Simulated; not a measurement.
Trial structures of ZnS

ZnS was placed in 11 structures, taken from a database of computed structures, borrowed from other compounds or built from prototypes, and relaxed with PBEsol and then r2SCAN+rVV10 in a PAW code, symmetry kept. Energies are static, from a final single point; gaps are the least over its mesh and special points. Computed values for non-magnetic cells; some structures come from databases, others from prototypes and may be hypothetical.

```json
{"start": "TlCl type (No. 63)", "ends in": "Cmcm", "volume (Å³/atom)": "18.37", "energy, r2SCAN+rVV10 (meV/atom)": "378", "gap, r2SCAN+rVV10 (eV)": "0.78", "shaken (PBEsol)": "falls 205 meV"}
{"start": "wurtzite", "ends in": "P6_3mc", "volume (Å³/atom)": "19.36", "energy, r2SCAN+rVV10 (meV/atom)": "3", "gap, r2SCAN+rVV10 (eV)": "2.78", "shaken (PBEsol)": "returns (8 atoms)"}
{"start": "GeS type (No. 62)", "ends in": "Pnma", "volume (Å³/atom)": "20.38", "energy, r2SCAN+rVV10 (meV/atom)": "126", "gap, r2SCAN+rVV10 (eV)": "2.77", "shaken (PBEsol)": "returns (16 atoms)"}
{"start": "InSe type (No. 12)", "ends in": "Cmcm", "volume (Å³/atom)": "18.37", "energy, r2SCAN+rVV10 (meV/atom)": "378", "gap, r2SCAN+rVV10 (eV)": "0.78", "shaken (PBEsol)": "falls 205 meV"}
{"start": "CdTe type (No. 36)", "ends in": "P6_3mc", "volume (Å³/atom)": "19.36", "energy, r2SCAN+rVV10 (meV/atom)": "3", "gap, r2SCAN+rVV10 (eV)": "2.78", "shaken (PBEsol)": "returns (8 atoms)"}
{"start": "database cell F-43m (2 atoms)", "ends in": "F-43m", "volume (Å³/atom)": "19.34", "energy, r2SCAN+rVV10 (meV/atom)": "0", "gap, r2SCAN+rVV10 (eV)": "2.70", "shaken (PBEsol)": "returns (8 atoms)"}
{"start": "zincblende", "ends in": "F-43m", "volume (Å³/atom)": "19.34", "energy, r2SCAN+rVV10 (meV/atom)": "0", "gap, r2SCAN+rVV10 (eV)": "2.70", "shaken (PBEsol)": "returns (8 atoms)"}
{"start": "database cell R3m (12 atoms)", "ends in": "R3m", "volume (Å³/atom)": "19.34", "energy, r2SCAN+rVV10 (meV/atom)": "1", "gap, r2SCAN+rVV10 (eV)": "2.73", "shaken (PBEsol)": "returns (12 atoms)"}
{"start": "HgF type (No. 139)", "ends in": "I4/mmm", "volume (Å³/atom)": "19.45", "energy, r2SCAN+rVV10 (meV/atom)": "394", "gap, r2SCAN+rVV10 (eV)": "0.44", "shaken (PBEsol)": "not tested"}
{"start": "h-MgO type", "ends in": "P6_3/mmc", "volume (Å³/atom)": "19.43", "energy, r2SCAN+rVV10 (meV/atom)": "178", "gap, r2SCAN+rVV10 (eV)": "1.82", "shaken (PBEsol)": "falls 122 meV"}
{"start": "NiAs type", "ends in": "P6_3/mmc", "volume (Å³/atom)": "16.22", "energy, r2SCAN+rVV10 (meV/atom)": "308", "gap, r2SCAN+rVV10 (eV)": "0.79", "shaken (PBEsol)": "returns (8 atoms)"}
```
Energies count from the lowest cell; the last column tells what a randomly displaced small cell does when relaxed without symmetry, which tests only the distortions that fit it.

The two lowest cells, from zincblende and database cell R3m (12 atoms), differ by 1 meV an atom, too little for a functional to decide. Other structures, not tried here, could lie lower.

The start from database cell F-43m (2 atoms) relaxes into the same structure as zincblende. The start from CdTe type (No. 36) relaxes into the same structure as wurtzite. The start from InSe type (No. 12) relaxes into the same structure as TlCl type (No. 63). The cells shaken are PBEsol's, whose volumes can differ from those tabled by ten per cent. The falls are PBEsol's, in meV an atom on the shaken cell's own mesh; a cell that falls isn't a minimum, and its place in the table may change once it distorts.

The cells in order of energy (the first three):
- zincblende: F-43m, 19.34 Å³ an atom. Around Zn lie 4 S at 2.32 Å; around S lie 4 Zn at 2.32 Å.
- database cell R3m (12 atoms): R3m, 19.34 Å³ an atom. Zn has 4 S at 2.33 Å; Zn has 4 S at 2.32 Å; S has 4 Zn at 2.32–2.33 Å (further sites aren't listed).
- wurtzite: P6_3mc, 19.36 Å³ an atom. Around Zn lie 4 S at 2.32–2.33 Å; around S lie 4 Zn at 2.32–2.33 Å.

The lowest symmetric cell:
```
Zn S
1.0
     0.00000    2.68416    2.68416
     2.68416    0.00000    2.68416
     2.68416    2.68416    0.00000
Zn S
1 1
Direct
  0.00000 0.00000 0.00000
  0.25000 0.25000 0.25000
```

Wall times: r2SCAN+rVV10 single point (11 runs, 2 to 12 atoms), 4.2 to 48 s each on 2 threads, plus one NVIDIA H100 GPU for one of the runs; r2SCAN+rVV10 relaxation (11 runs, 2 to 12 atoms), 9.6 s to 3.1 min each on 2 threads, plus one NVIDIA H100 GPU for one of the runs; PBEsol relaxation (21 runs, 2 to 16 atoms), 2.4 s to 12 min each on 2 threads, plus one NVIDIA H100 GPU for 3 of the runs. They ran on 2 threads of various AMD EPYC, Arm Neoverse and Intel Xeon processors, plus one NVIDIA H100 GPU for 5 of the runs. Launch command of the longest: `dft run input.yaml --threads 2 --pin off --max-ram 2211MiB --backend cpu --events-out ev --progress --plain --runs-dir out`. Each time covers all that its run computed. The hosts were shared, and the program was a development build.
